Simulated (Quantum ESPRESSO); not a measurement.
A run of Quantum ESPRESSO 7.5:

The input pw.in:

```
&CONTROL
  calculation = 'scf'
  prefix = 'pwscf'
  outdir = './tmp'
  pseudo_dir = './pseudo'
  tprnfor = .true.
  disk_io = 'nowf'
/
&SYSTEM
  ibrav = 0
  nat = 2
  ntyp = 2
  ecutwfc = 70
  nbnd = 9
  input_dft = 'pbe0'
  occupations = 'fixed'
  nqx1 = 6
  nqx2 = 6
  nqx3 = 6
  ecutfock = 140
/
&ELECTRONS
  conv_thr = 1d-07
  electron_maxstep = 120
  mixing_beta = 0.5
  adaptive_thr = .true.
/
ATOMIC_SPECIES
Br    79.9040 Br_ONCV_PBE-1.2.upf
Li     6.9400 Li_ONCV_PBE-1.2.upf
CELL_PARAMETERS angstrom
   0.0000000000    2.7506500000    2.7506500000
   2.7506500000    0.0000000000    2.7506500000
   2.7506500000    2.7506500000    0.0000000000
ATOMIC_POSITIONS crystal
Br     0.5000000000    0.5000000000    0.5000000000
Li     0.0000000000    0.0000000000    0.0000000000
K_POINTS automatic
6 6 6 0 0 0
```

Potentials or basis: SG15 PBE 1.2.

Launch:

```console
$ OMP_NUM_THREADS=1 mpirun -n 4 pw.x -nk 4 -in pw.in > pw.out
```

Hardware: 4 MPI ranks on Intel(R) Xeon(R) Platinum 8488C (Sapphire Rapids) (shared host).

Q: Estimate the wall time of this run.

A: It took 2.7 min on 4 MPI ranks on Intel(R) Xeon(R) Platinum 8488C (Sapphire Rapids) (shared host), peak memory 2.8 GiB a rank. Counts: scf iterations 7, k pools 4, bands 9, k points 16, g dense 22219.
